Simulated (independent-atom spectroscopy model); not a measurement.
**Ion backscattering of RbTeAu**

Material: RbTeAu, density 6.274 g/cm³ (from a cell in the Crystallography Open Database). Simulated ion backscattering from a thin film (Rutherford cross sections with L'Ecuyer screening, mean atomic weights, no energy loss or resonances); ideal resolution, and atoms about as light as the ion give no peak.

Input settings:

```yaml
task: "rbs"
elements: ["Rb", "Te", "Au"]
counts: [1, 1, 1]
density: 6.274   # g/cm^3
ion: "He"
ion_energy: 2.0   # MeV
scattering_angle: 120   # deg
```

Conditions: 2 MeV ⁴He ions, scattering angle 120°.

```tsv
energy (keV)	assignment	relative intensity	kinematic factor	cross section (b/sr)
1738	Rb	22.1	0.8688	3.13
1820	Te	43.6	0.9102	6.16
1882	Au	100.0	0.9408	14.1
```
